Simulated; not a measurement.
Clean, relaxed (111) surface of Al, space group Fm-3m (No. 225) (top face towards +c; atoms held fixed, by place in the list: 1, 2, 3, 4, 5, 6, 7, 8):

```yaml
crystal:
  lattice:
    - [5.63242, 0.00000, 0.00000]
    - [-2.81621, 4.87782, 0.00000]
    - [0.00000, 0.00000, 23.89828]
  atoms:
    - { symbol: Al, position: [0.33333, 0.16667, 0.35567] }
    - { symbol: Al, position: [0.33333, 0.66667, 0.35567] }
    - { symbol: Al, position: [0.83333, 0.16667, 0.35567] }
    - { symbol: Al, position: [0.83333, 0.66667, 0.35567] }
    - { symbol: Al, position: [0.66667, 0.33333, 0.45189] }
    - { symbol: Al, position: [0.66667, 0.83333, 0.45189] }
    - { symbol: Al, position: [0.16667, 0.33333, 0.45189] }
    - { symbol: Al, position: [0.16667, 0.83333, 0.45189] }
    - { symbol: Al, position: [0.00000, 0.50000, 0.54755] }
    - { symbol: Al, position: [0.00000, 0.00000, 0.54755] }
    - { symbol: Al, position: [0.50000, 0.50000, 0.54755] }
    - { symbol: Al, position: [0.50000, 0.00000, 0.54755] }
    - { symbol: Al, position: [0.33333, 0.66667, 0.64503] }
    - { symbol: Al, position: [0.33333, 0.16667, 0.64503] }
    - { symbol: Al, position: [0.83333, 0.66667, 0.64503] }
    - { symbol: Al, position: [0.83333, 0.16667, 0.64503] }
```

Computed with DFT PBE+D3(BJ), scalar-relativistic, plane waves, PAW. Settings: cutoff 420 eV, Γ-centred mesh 6×6×1 on the computed 16-atom cell, Gaussian smearing of 0.10 eV; no spin polarisation. The cell repeats along c with a dipole correction in the vacuum.

Ga (atom) is adsorbed on the top face, one adsorbate per 27.5 Å², and relaxed from 3 starting sites (fractions of a and b). The adsorption energy is E(slab + adsorbate) − E(slab) − E(free adsorbate, spin-polarised where open-shell). Heights count from the highest slab atom after relaxation. Δφ is the top face's. Δp counts per cell along +c. Bonded neighbours lie within 1.25 times the sum of covalent radii (1.35 for H) and, on that scale, within 12 % of the closest. With the adsorbate the cell is lengthened along c to keep the vacuum.

```tsv
start	ends at	E_ads (eV)	height (Å)	shortest contact	Δφ (eV)	Δp (e·Å)
top (Al) at (0.33, 0.67)	(0.33, 0.67), 1 bonded neighbour (Al)	-2.35	2.30	Ga–Al 2.60 Å	-0.25	+0.036
hollow (Al-Al-Al) at (0.00, 0.00)	(0.00, 0.00), 3 bonded neighbours (Al)	-2.62	2.03	Ga–Al 2.69 Å	-0.04	-0.017
bridge (Al-Al) at (0.08, 0.17)	(0.00, 0.00), 3 bonded neighbours (Al)	-2.62	2.02	Ga–Al 2.69 Å	-0.04	-0.017
```

Among the sites tried, the lowest end comes from the bridge (Al-Al) at (0.08, 0.17) start; the hollow (Al-Al-Al) at (0.00, 0.00) start ended within 0.02 eV of it, though not always at the same place; other sites may lie lower.

Each end is the local minimum or symmetric point that its start leads to. The slab is only 6.9 Å thick, so the energies aren't converged with thickness.

For at least one of the starts the bottom face's work function also shifts by over 0.1 eV: the slab is too thin to screen the adsorbate, so the work functions aren't converged with thickness.

The adsorbed runs have no spin polarisation, so weakly bound open-shell ends lie too high.

Wall-clock times, where recorded: PBE+D3(BJ) cell relaxation, 2.6 s on 2 threads; PBE+D3(BJ) relaxation (4 runs, 16 to 17 atoms), 30 s to 2.6 min each on 2 threads; PBE+D3(BJ) single point, 4.7 min on one thread. They ran on Intel Xeon 6975P-C (Granite Rapids) or Intel Xeon Platinum 8259CL (Skylake/Cascade Lake), where recorded. The times give a sense of scale, and aren't a controlled comparison. Some hosts were shared, and the program was a development build.
